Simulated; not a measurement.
# SiC (Moissanite 3C) (F-43m): further runs

One crystal, SiC (Moissanite 3C), is run at these levels: PBE, PBEsol, RPBE; tasks: single point, relaxation of cell and atoms.

All numbers are computed with an electronic-structure code; they aren't measurements. Logs are shortened: lines on timing, memory, paths and dates and some standing lists are left out, and cuts for length are marked.

**What was measured.**

“Insight into the structural, elastic and electronic properties of a new orthorhombic 6O-SiC polytype”, 2020, pmc:7200658 quotes, for a bulk crystal of SiC: band gap 2.4 eV (indirect).

The results are compared with them further down.

## Step 1: The structure

The structure is cubic, space group F-43m (No. 216). The conventional cell has a = 4.358 Å, b = 4.358 Å, c = 4.358 Å, α = 90.00°, β = 90.00°, γ = 90.00°. Around Si (site symmetry -43m) lie 4 C at 1.89 Å. C (site symmetry -43m) is surrounded by 4 Si at 1.89 Å.

## Step 2: Single point, PBE

Contents of input.yaml:

```yaml
crystal:
  lattice:
    - [0.0, 2.179, 2.179]
    - [2.179, 0.0, 2.179]
    - [2.179, 2.179, 0.0]
  atoms:
    - { symbol: Si, position: [0.0, 0.0, 0.0] }
    - { symbol: C, position: [0.75, 0.75, 0.75] }
hamiltonian:
  xc: pbe
  pseudopotentials: { kind: paw }
kpoints:
  mp_grid: { grid: [10, 10, 10] }
scf:
  occupations: { method: gaussian, width: 0.014 }
output:
  forces: true
  stress: true
  eigenvalues: true
```

Potentials or basis: built-in PAW.

Command:

```
$ dft run input.yaml --threads 2 --pin off --max-ram 5632MiB --backend cpu --events-out ev --progress --plain --runs-dir out
```

Standard output:

```text
Warning: RAYON_NUM_THREADS=2 ignored (pool sized by the plan → 2); use --threads N
Engine: dft, x86_64-unknown-linux-gnu
Pseudopotentials: kind: paw
Pseudopotential: Si, paw, valence charge 4, recommended cutoff 420 eV (normal), Si.paw
Pseudopotential: C, paw, valence charge 4, recommended cutoff 420 eV (normal), C.paw
Functional definition: PBE
  parameter kappa = 0.804
  parameter beta = 0.06672455060314922
  exchange = pbe_x(kappa = kappa, mu = beta*pi^2/3)
  correlation = pbe_c(beta = beta)
Crystal: 2 atoms, lattice volume = 20.692 Å³
Basis set: ecut = 420 eV, 411 PW (Γ), exchange–correlation on 48×48×48 points (8 copies of the dense FFT grid, shifted against one another)
Bands: 8, of which v1, the nominal top of the filled ones, is band 4 counted from 1 (3 counted from 0)
Symmetry: 24 space group operations
Space group: F-43m (ITA 216), of the structure as read, at distance tolerance 2.7e-5 Å
k-points: 47 of 1000 (time reversal used)
Non-local potential: Si, projectors of the file, l = 0: 2, l = 1: 2, l = 2: 2
Non-local potential: C, projectors of the file, l = 0: 2, l = 1: 2, l = 2: 1
PAW form: soft (Blöchl's): semilocal exchange-correlation on the pseudo side does not see the compensation charge
PAW one-centre angular grid: Si, 110 points (default); XC on 64 Gauss nodes
PAW one-centre angular grid: C, 110 points (default); XC on 64 Gauss nodes
Initial density: superposition of atomic densities (neutral atoms: chi_scale 0, normalization atom), corrected by the library's trained network
Initial wavefunctions: pseudopotential atomic-orbital guess
Functional: x = pbe(κ = 0.804, μ = 0.2195149727645171), c = pbe(β = 0.06672455060314922)
SCF iter   1: F=—  HF=-887.156963 eV  |F-HF|=—  |Δ(HF+E_count)|=         —  Δρ=2.26e-3  dr2=1.09e-3  ethr=1.77e-3  ⟨swp⟩=6.1  Hψ=3210  notcnv=0
preconditioner: auto → none  [insulator: Δε(μ)=1.336 eV  Ē_g=14.040 eV  σ=0.014 eV  W_gap=1.00  n_scr=0 (ndim 8)  ℏωp=23.1 eV  f_vac=0.000  D(μ)=0.00/eV (n_scr^D=0)  ε∞_Penn≈3.7]
SCF iter   2: F=—  HF=-887.156951 eV  |F-HF|=—  |Δ(HF+E_count)|=   1.18e-5  Δρ=8.43e-4  dr2=9.22e-5  ethr=1.36e-5  ⟨swp⟩=2.4  Hψ=1069  notcnv=0
SCF iter   3: F=—  HF=-887.156961 eV  |F-HF|=—  |Δ(HF+E_count)|=   9.97e-6  Δρ=3.59e-4  dr2=6.50e-6  ethr=1.15e-6  ⟨swp⟩=2.6  Hψ=558  notcnv=0
SCF iter   4: F=—  HF=-887.156988 eV  |F-HF|=—  |Δ(HF+E_count)|=   2.65e-5  Δρ=4.17e-5  dr2=3.07e-7  ethr=8.12e-8  ⟨swp⟩=2.1  Hψ=549  notcnv=0
iter 5 did not close the SCF: its close was put off for the readings that it lacked (scf_convergence_deferred on its scf_iter line)
SCF iter   5: F=-887.156988 eV  HF=-887.156988 eV  |F-HF|=1.89e-9  |Δ(HF+E_count)|=   1.60e-7  Δρ=2.96e-6  dr2=7.44e-10  ethr=3.84e-9  ⟨swp⟩=2.2  Hψ=554  notcnv=0
SCF iter   6: F=-887.156988 eV  HF=-887.156988 eV  |F-HF|=3.22e-11  |Δ(HF+E_count)|=   1.89e-9  Δρ=3.18e-7  dr2=9.17e-12  ethr=9.31e-12  ⟨swp⟩=1.6  Hψ=1125  notcnv=0
SCF 1 converged in 6 iterations: F = -887.156988 eV  dr2 = 9.17e-12
SCF converged after 6 iterations
Free energy (F): -887.156988 eV
Harris-Foulkes:  -887.156988 eV  (|F-HF|=3.22e-11)
Internal energy: -887.156988 eV  (E = F + TS)
E sigma→0 (E₀):  -887.156988 eV
Fermi energy:    10.159343 eV
--- Per-component energies (eV) ---
  E_band       = 28.694762
  E_kinetic    = 135.723460
  E_local      = -104.408717  (includes V_loc(G=0)·N_el)
  E_nonlocal   = 51.849445
  E_hartree    = 32.057422
  E_xc         = -105.503256
  E_vxc        = -109.369885  (∫ρ·V_xc dr)
  E_paw        = -612.091573  (= ΣΔE_a)
  E_vpaw       = -9.214387  (= ΣTr[D̂ρ^β])
  E_aug_tail   = 0.000011  (compensation charges beyond the density's cutoff)
  E_ewald      = -284.783780
  E_smearing   = -0.000000  (= −TS)
  E_closure    = 0.000000  (closes the sum)
  Σ components = -887.156988   (vs F -887.156988, Δ=0.00e0)
--- Forces (eV/Å), atoms counted from 1 ---
  atom   1  Si    -0.00000000     0.00000000     0.00000000
  atom   2  C      0.00000000    -0.00000000    -0.00000000
  max |Σ_I F_I| component: 7.40e-17 eV/Å
--- Stress (GPa, compression-positive) ---
        3.270199      -0.000000      -0.000000
       -0.000000       3.270199       0.000000
        0.000000       0.000000       3.270199
  P = ⅓ Tr σ = 3.2702 GPa (32.702 kbar)
--- Band table (eV; the first three rows and the last of 47) ---
  k-point 0: bands = ["-5.9243", "9.4796", "9.4796", "9.4796", "15.6933", "16.7893", "16.7893", "16.7893"]
  k-point 1: bands = ["-5.7288", "8.4712", "9.3460", "9.3460", "15.9607", "17.0320", "17.0320", "17.0581"]
  k-point 2: bands = ["-5.1514", "6.3515", "9.0392", "9.0392", "15.6774", "17.3902", "17.3902", "18.2526"]
  k-point 46: bands = ["-0.6988", "2.3441", "4.6856", "4.9084", "14.1642", "17.5362", "19.5053", "20.6798"]
```

Wall time 1.1 s (2 threads of Intel Xeon at 2.70GHz, shared host); peak memory 0.3 GiB.

What came out:

```yaml
Free_energy: -887.1570 eV
Pressure: 3.3 GPa
Band_gap_on_the_k_mesh: 1.36 eV, indirect (least direct gap 4.55 eV)
```

## Step 3: Single point, PBE

Edit input.yaml of step 2 so:

```diff
@@ -14,3 +14,3 @@
 scf:
-  occupations: { method: gaussian, width: 0.014 }
+  occupations: { method: gaussian, width: 0.015 }
 output:
@@ -19 +19,5 @@
   eigenvalues: true
+  write_density: true
+  write_potential: true
+  elf: true
+  volumetric_format: npy
```

Potentials or basis: built-in PAW.

Command:

```
$ dft run input.yaml --threads 2 --pin off --max-ram 5632MiB --backend cpu --events-out ev --progress --plain --runs-dir out
```

Standard output:

```text
Warning: RAYON_NUM_THREADS=2 ignored (pool sized by the plan → 2); use --threads N
Engine: dft, x86_64-unknown-linux-gnu
Pseudopotentials: kind: paw
Pseudopotential: Si, paw, valence charge 4, recommended cutoff 420 eV (normal), Si.paw
Pseudopotential: C, paw, valence charge 4, recommended cutoff 420 eV (normal), C.paw
Functional definition: PBE
  parameter kappa = 0.804
  parameter beta = 0.06672455060314922
  exchange = pbe_x(kappa = kappa, mu = beta*pi^2/3)
  correlation = pbe_c(beta = beta)
Crystal: 2 atoms, lattice volume = 20.692 Å³
Basis set: ecut = 420 eV, 411 PW (Γ), exchange–correlation on 48×48×48 points (8 copies of the dense FFT grid, shifted against one another)
Bands: 8, of which v1, the nominal top of the filled ones, is band 4 counted from 1 (3 counted from 0)
Symmetry: 24 space group operations
Space group: F-43m (ITA 216), of the structure as read, at distance tolerance 2.7e-5 Å
k-points: 47 of 1000 (time reversal used)
Non-local potential: Si, projectors of the file, l = 0: 2, l = 1: 2, l = 2: 2
Non-local potential: C, projectors of the file, l = 0: 2, l = 1: 2, l = 2: 1
PAW form: soft (Blöchl's): semilocal exchange-correlation on the pseudo side does not see the compensation charge
PAW one-centre angular grid: Si, 110 points (default); XC on 64 Gauss nodes
PAW one-centre angular grid: C, 110 points (default); XC on 64 Gauss nodes
Initial density: superposition of atomic densities (neutral atoms: chi_scale 0, normalization atom), corrected by the library's trained network
Initial wavefunctions: pseudopotential atomic-orbital guess
Functional: x = pbe(κ = 0.804, μ = 0.2195149727645171), c = pbe(β = 0.06672455060314922)
SCF iter   1: F=—  HF=-887.156963 eV  |F-HF|=—  |Δ(HF+E_count)|=         —  Δρ=2.26e-3  dr2=1.09e-3  ethr=1.77e-3  ⟨swp⟩=6.1  Hψ=3210  notcnv=0
preconditioner: auto → none  [insulator: Δε(μ)=1.336 eV  Ē_g=14.040 eV  σ=0.015 eV  W_gap=1.00  n_scr=0 (ndim 8)  ℏωp=23.1 eV  f_vac=0.000  D(μ)=0.00/eV (n_scr^D=0)  ε∞_Penn≈3.7]
SCF iter   2: F=—  HF=-887.156951 eV  |F-HF|=—  |Δ(HF+E_count)|=   1.18e-5  Δρ=8.43e-4  dr2=9.22e-5  ethr=1.36e-5  ⟨swp⟩=2.4  Hψ=1069  notcnv=0
SCF iter   3: F=—  HF=-887.156961 eV  |F-HF|=—  |Δ(HF+E_count)|=   9.97e-6  Δρ=3.59e-4  dr2=6.50e-6  ethr=1.15e-6  ⟨swp⟩=2.6  Hψ=558  notcnv=0
SCF iter   4: F=—  HF=-887.156988 eV  |F-HF|=—  |Δ(HF+E_count)|=   2.65e-5  Δρ=4.17e-5  dr2=3.07e-7  ethr=8.12e-8  ⟨swp⟩=2.1  Hψ=549  notcnv=0
iter 5 did not close the SCF: its close was put off for the readings that it lacked (scf_convergence_deferred on its scf_iter line)
SCF iter   5: F=-887.156988 eV  HF=-887.156988 eV  |F-HF|=1.89e-9  |Δ(HF+E_count)|=   1.60e-7  Δρ=2.96e-6  dr2=7.44e-10  ethr=3.84e-9  ⟨swp⟩=2.2  Hψ=554  notcnv=0
SCF iter   6: F=-887.156988 eV  HF=-887.156988 eV  |F-HF|=3.18e-11  |Δ(HF+E_count)|=   1.89e-9  Δρ=3.18e-7  dr2=9.20e-12  ethr=9.31e-12  ⟨swp⟩=4.5  Hψ=1682  notcnv=0
SCF 1 converged in 6 iterations: F = -887.156988 eV  dr2 = 9.20e-12
SCF converged after 6 iterations
Free energy (F): -887.156988 eV
Harris-Foulkes:  -887.156988 eV  (|F-HF|=3.18e-11)
Internal energy: -887.156988 eV  (E = F + TS)
E sigma→0 (E₀):  -887.156988 eV
Fermi energy:    10.159343 eV
--- Per-component energies (eV) ---
  E_band       = 28.694762
  E_kinetic    = 135.723460
  E_local      = -104.408717  (includes V_loc(G=0)·N_el)
  E_nonlocal   = 51.849445
  E_hartree    = 32.057423
  E_xc         = -105.503256
  E_vxc        = -109.369885  (∫ρ·V_xc dr)
  E_paw        = -612.091573  (= ΣΔE_a)
  E_vpaw       = -9.214387  (= ΣTr[D̂ρ^β])
  E_aug_tail   = 0.000011  (compensation charges beyond the density's cutoff)
  E_ewald      = -284.783780
  E_smearing   = -0.000000  (= −TS)
  E_closure    = 0.000000  (closes the sum)
  Σ components = -887.156988   (vs F -887.156988, Δ=0.00e0)
--- Forces (eV/Å), atoms counted from 1 ---
  atom   1  Si    -0.00000000     0.00000000    -0.00000000
  atom   2  C      0.00000000    -0.00000000     0.00000000
  max |Σ_I F_I| component: 7.40e-17 eV/Å
--- Stress (GPa, compression-positive) ---
        3.270199       0.000000       0.000000
       -0.000000       3.270199       0.000000
        0.000000       0.000000       3.270199
  P = ⅓ Tr σ = 3.2702 GPa (32.702 kbar)
--- Band table (eV; the first three rows and the last of 47) ---
  k-point 0: bands = ["-5.9243", "9.4796", "9.4796", "9.4796", "15.6933", "16.7893", "16.7893", "16.7893"]
  k-point 1: bands = ["-5.7288", "8.4712", "9.3460", "9.3460", "15.9607", "17.0320", "17.0320", "17.0581"]
  k-point 2: bands = ["-5.1514", "6.3515", "9.0392", "9.0392", "15.6774", "17.3902", "17.3902", "18.2526"]
  k-point 46: bands = ["-0.6988", "2.3441", "4.6856", "4.9084", "14.1642", "17.5362", "19.5053", "20.6798"]
```

v_z.tsv:

```text
# z_ang	v_es[eV]	v_tot[eV]
# format = dft-planar-average/11
# xc	pbe
# density_cutoff_ev	1680
# datasets	Si=:simpson_from_first_knot:soft	C=:simpson_from_first_knot:soft
# lattice	0.000000000	2.179000000	2.179000000
# lattice	2.179000000	0.000000000	2.179000000
# lattice	2.179000000	2.179000000	0.000000000
# sites	2
# site	14	0.000000000	0.000000000	0.000000000
# site	6	3.268500000	3.268500000	3.268500000
0.000000	-4.309815e0	-1.736409e1
0.128399	-3.383875e0	-1.588449e1
0.256798	-2.181716e0	-1.401989e1
0.385196	-6.011887e-1	-1.171028e1
0.513595	1.313976e0	-9.050400e0
0.641994	3.454592e0	-6.299523e0
[... 16 lines left out ...]
2.824774	-5.717656e0	-1.938915e1
2.953173	-5.109042e0	-1.855907e1
```

It took 1.6 s on 2 threads of Intel Xeon at 2.70GHz, shared host; peak memory 0.3 GiB.

Results:

* Free energy: -887.1570 eV
* Pressure: 3.3 GPa
* Band gap on the k mesh: 1.36 eV, indirect (least direct gap 4.55 eV)

## Step 4: Single point, PBE

Edit input.yaml of step 3 so:

```diff
@@ -14,3 +14,3 @@
 scf:
-  occupations: { method: gaussian, width: 0.015 }
+  occupations: { method: gaussian, width: 0.016 }
 output:
```

Command:

```
$ dft run input.yaml --threads 2 --pin off --max-ram 5632MiB --backend cpu --events-out ev --progress --plain --runs-dir out
```

It took 1.6 s on 2 threads of Intel Xeon at 2.70GHz, shared host; peak memory 0.3 GiB.

It converged, with:

| Item | Value |
| --- | --- |
| Free energy | -887.1570 eV |
| Pressure | 3.3 GPa |
| Band gap on the k mesh | 1.36 eV, indirect (least direct gap 4.55 eV) |

Levels at points of the mesh, in eV from the valence-band top:
```
             k point  band 1  band 2  band 3  band 4  band 5  band 6  band 7  band 8
  (0.00, 0.00, 0.00)  -15.40    0.00    0.00    0.00    6.21    7.31    7.31    7.31
 (0.00, 0.00, -0.50)  -11.84   -8.53   -1.05   -1.05    5.43    7.23    7.23   10.04
(0.00, -0.50, -0.50)  -10.38   -7.80   -3.19   -3.19    1.36    4.33   14.02   14.02
```

## Step 5: Relaxation of cell and atoms, PBEsol

Contents of input.yaml:

```yaml
crystal:
  lattice:
    - [0.0, 2.179, 2.179]
    - [2.179, 0.0, 2.179]
    - [2.179, 2.179, 0.0]
  atoms:
    - { symbol: Si, position: [0.0, 0.0, 0.0] }
    - { symbol: C, position: [0.75, 0.75, 0.75] }
hamiltonian:
  xc: pbesol
  pseudopotentials: { kind: paw }
kpoints:
  mp_grid: { grid: [10, 10, 10] }
scf:
  occupations: { method: fermi_dirac, width: 0.05 }
output:
  forces: true
  stress: true
relax:
  f_tol: 0.01
  max_steps: 40
  cell: { stress_tol: 0.05 }
```

Command:

```
$ dft run input.yaml --threads 2 --pin off --max-ram 5632MiB --backend cpu --events-out ev --progress --plain --runs-dir out
```

Wall time 3.1 s (2 threads of Intel Xeon at 2.70GHz, shared host); peak memory 0.32 GiB.

The run converged. Its results:

```
Free energy                            : -868.7061 eV
Relaxed volume                         : 10.34 Å³/atom
Relaxed cell                           : a = 3.081 Å, b = 3.081 Å, c = 3.081 Å, α = 60.00°, β = 60.00°, γ = 60.00°
Space group after relaxing (to 0.05 Å) : F-43m (No. 216)
Energy gained by relaxing              : 0.0 meV/atom
Ionic steps                            : 4
Pressure after relaxing                : 0.0 GPa
Band gap on the k mesh                 : 1.24 eV
```

Final structure:
```cif
data_structure
_symmetry_space_group_name_H-M 'P 1'
_symmetry_Int_Tables_number 1
_cell_length_a 3.0808
_cell_length_b 3.0808
_cell_length_c 3.0808
_cell_angle_alpha 60.000
_cell_angle_beta 60.000
_cell_angle_gamma 60.000
_cell_volume 20.68
loop_
_atom_site_label
_atom_site_type_symbol
_atom_site_fract_x
_atom_site_fract_y
_atom_site_fract_z
_atom_site_occupancy
Si1 Si 0.00000 0.00000 0.00000 1
C1 C 0.75000 0.75000 0.75000 1
```

Caveat: the plane-wave basis is chosen anew once the cell has moved, so the energies of steps on either side of that aren't comparable; the PAW data sets come from PBE, with cores solved anew for the run's functional, which leaves a small shift of forces and pressure. A k mesh can miss the band edges.

[end of part 1 of 2]
